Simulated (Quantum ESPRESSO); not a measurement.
# MnAu (P4/mmm) in Quantum ESPRESSO: settings compared, part 2 of 2

Quantum ESPRESSO 7.5. Earlier steps stand in the parts before.

**5. Single point, LDA, collinear spin, ferromagnetic start, 16.49 Å³/atom**

File pw.in:

```
&CONTROL
  calculation = 'scf'
  prefix = 'pwscf'
  outdir = './tmp'
  pseudo_dir = './pseudo'
  tprnfor = .true.
  tstress = .true.
  disk_io = 'nowf'
/
&SYSTEM
  ibrav = 0
  nat = 2
  ntyp = 2
  ecutwfc = 45
  ecutrho = 360
  nbnd = 23
  occupations = 'smearing'
  smearing = 'fd'
  degauss = 0.00367493
  nspin = 2
  starting_magnetization(1) = 0
  starting_magnetization(2) = 0.2667
/
&ELECTRONS
  conv_thr = 4d-10
  electron_maxstep = 120
  mixing_beta = 0.3
/
ATOMIC_SPECIES
Au   196.9666 au_lda_v1.uspp.F.UPF
Mn    54.9380 mn_lda_v1.5.uspp.F.UPF
CELL_PARAMETERS angstrom
   3.1673235162    0.0000000000    0.0000000000
   0.0000000000    3.1673235162    0.0000000000
   0.0000000000    0.0000000000    3.2876484850
ATOMIC_POSITIONS crystal
Au     0.0000000000    0.0000000000    0.0000000000
Mn     0.5000000000    0.5000000000    0.5000000000
K_POINTS automatic
8 8 8 0 0 0
```

Command:

```sh
$ OMP_NUM_THREADS=1 mpirun -n 2 pw.x -nk 2 -in pw.in > pw.out
```

Results (log left out):

```yaml
Free_energy: -4436.3873 eV
Pressure: -12.0 GPa
Band_gap_on_the_k_mesh: none (metal or under the smearing width)
Net_moment: 3.97 μB per cell
Absolute_moment: 4.08 μB per cell
Site_moments: Au +0.08; Mn +3.79 μB
Valence_electrons_inside_the_program's_atomic_spheres: Au 9.11; Mn 13.61
```

**6. Single point, LDA, collinear spin, ferromagnetic start, 16.83 Å³/atom**

pw.in: that of step 5 with these lines changed.

```diff
@@ -32,5 +32,5 @@
 CELL_PARAMETERS angstrom
-   3.1673235162    0.0000000000    0.0000000000
-   0.0000000000    3.1673235162    0.0000000000
-   0.0000000000    0.0000000000    3.2876484850
+   3.1887250000    0.0000000000    0.0000000000
+   0.0000000000    3.1887250000    0.0000000000
+   0.0000000000    0.0000000000    3.3098630000
 ATOMIC_POSITIONS crystal
```

Potentials or basis: GBRV 1.5 LDA.

Command:

```sh
$ OMP_NUM_THREADS=1 mpirun -n 2 pw.x -nk 2 -in pw.in > pw.out
```

Results (log left out):

```
Free energy                                           : -4436.3346 eV
Pressure                                              : -13.5 GPa
Band gap on the k mesh                                : none (metal or under the smearing width)
Net moment                                            : 4.03 μB per cell
Absolute moment                                       : 4.13 μB per cell
Site moments                                          : Au +0.08; Mn +3.84 μB
Valence electrons inside the program's atomic spheres : Au 9.15; Mn 13.62
```

**7. Single point, LDA, collinear spin, ferromagnetic start, 17.16 Å³/atom**

pw.in: that of step 6 with these lines changed.

```diff
@@ -32,5 +32,5 @@
 CELL_PARAMETERS angstrom
-   3.1887250000    0.0000000000    0.0000000000
-   0.0000000000    3.1887250000    0.0000000000
-   0.0000000000    0.0000000000    3.3098630000
+   3.2098429995    0.0000000000    0.0000000000
+   0.0000000000    3.2098429995    0.0000000000
+   0.0000000000    0.0000000000    3.3317832613
 ATOMIC_POSITIONS crystal
```

Command:

```sh
$ OMP_NUM_THREADS=1 mpirun -n 2 pw.x -nk 2 -in pw.in > pw.out
```

Results (log left out):

* Free energy: -4436.2758 eV
* Pressure: -14.8 GPa
* Band gap on the k mesh: none (metal or under the smearing width)
* Net moment: 4.08 μB per cell
* Absolute moment: 4.18 μB per cell
* Site moments: Au +0.08; Mn +3.89 μB
* Valence electrons inside the program's atomic spheres: Au 9.19; Mn 13.62

**8. Single point, LDA, collinear spin, ferromagnetic start, 17.50 Å³/atom**

pw.in: that of step 7 with these lines changed.

```diff
@@ -32,5 +32,5 @@
 CELL_PARAMETERS angstrom
-   3.2098429995    0.0000000000    0.0000000000
-   0.0000000000    3.2098429995    0.0000000000
-   0.0000000000    0.0000000000    3.3317832613
+   3.2306867199    0.0000000000    0.0000000000
+   0.0000000000    3.2306867199    0.0000000000
+   0.0000000000    0.0000000000    3.3534188238
 ATOMIC_POSITIONS crystal
```

Command:

```sh
$ OMP_NUM_THREADS=1 mpirun -n 2 pw.x -nk 2 -in pw.in > pw.out
```

The run converged. Its results:

```yaml
Free_energy: -4436.2118 eV
Pressure: -16.0 GPa
Band_gap_on_the_k_mesh: none (metal or under the smearing width)
Net_moment: 4.12 μB per cell
Absolute_moment: 4.23 μB per cell
Site_moments: Au +0.08; Mn +3.94 μB
Valence_electrons_inside_the_program's_atomic_spheres: Au 9.23; Mn 13.63
```

**9. Single point, LDA, collinear spin, ferromagnetic start, 17.84 Å³/atom**

pw.in: that of step 8 with these lines changed.

```diff
@@ -32,5 +32,5 @@
 CELL_PARAMETERS angstrom
-   3.2306867199    0.0000000000    0.0000000000
-   0.0000000000    3.2306867199    0.0000000000
-   0.0000000000    0.0000000000    3.3534188238
+   3.2512648972    0.0000000000    0.0000000000
+   0.0000000000    3.2512648972    0.0000000000
+   0.0000000000    0.0000000000    3.3747787553
 ATOMIC_POSITIONS crystal
```

Potentials or basis: GBRV 1.5 LDA.

Command:

```sh
$ OMP_NUM_THREADS=1 mpirun -n 2 pw.x -nk 2 -in pw.in > pw.out
```

Results (log left out):

```yaml
Free_energy: -4436.1428 eV
Pressure: -17.2 GPa
Band_gap_on_the_k_mesh: none (metal or under the smearing width)
Net_moment: 4.16 μB per cell
Absolute_moment: 4.26 μB per cell
Site_moments: Au +0.08; Mn +3.98 μB
Valence_electrons_inside_the_program's_atomic_spheres: Au 9.26; Mn 13.64
```

**10. Equation of state, LDA, collinear spin, ferromagnetic start**

Potentials or basis: GBRV 1.5 LDA.

This step only gathers the single runs of the series.

What came out:

```
Equilibrium volume                        : 14.94 Å³/atom (rough: see the caveat)
Bulk modulus at fixed shape and positions : 156 GPa (rough)
```

Energy against volume, from the lowest point:
```csv
volume (Å³/atom),energy (meV/atom)
15.818,0.00
16.154,18.25
16.491,41.01
16.827,67.37
17.164,96.76
17.500,128.78
17.837,163.27
```

Caveat: the minimum lies near or beyond the end of the volumes run; the cell was scaled at fixed shape and fractional positions, which overstates the stiffness of a crystal with free parameters, most of all of layers and chains. The run has no spin-orbit coupling, so splittings on Au are missing.

**11. The reference run**

An earlier run on the cell as given: functional PBEsol; potentials or basis GBRV 1.5 PBEsol; cutoff 612 eV; density cutoff 4898 eV; k mesh 8 × 8 × 8; occupations fermi-dirac, width 0.05 eV; collinear spin, ferromagnetic start; starting moments [0.0, 4.0] μB.

* Pressure: -7.9 GPa
* Band gap on the k mesh: none (metal or under the smearing width)
* Net moment: 4.14 μB per cell
* Absolute moment: 4.28 μB per cell
* Site moments: Au +0.08; Mn +3.96 μB
* Valence electrons inside the program's atomic spheres: Au 9.15; Mn 13.60

**12. The runs side by side**

| task | level | potentials or basis | form of the LDA correlation | gap on the mesh (eV) | pressure (GPa) | moment (μB) |
| --- | --- | --- | --- | --- | --- | --- |
| band structure | PBEsol | GBRV 1.5 PBEsol | - | none | -7.9 | 4.14 |
| equation of state | LDA | GBRV 1.5 LDA | PZ81 | - | - | - |
| single point | PBEsol | GBRV 1.5 PBEsol | - | none | -7.9 | 4.14 |

Alike in all rows: spin collinear, ferromagnetic start; cell as given; k mesh 8 × 8 × 8; cutoff (eV) 612; smearing fermi-dirac 0.05 eV.

Caveats: some levels on the path didn't converge (some runs); spin-orbit coupling is left out, which moves the levels of the heavy elements (some runs); the minimum lies near or beyond the end of the volumes run (some runs); the cell was scaled at fixed shape and fractional positions, which overstates the stiffness of a crystal with free parameters, most of all of layers and chains (some runs).

Absolute energies hang on the potentials; compare differences alone.
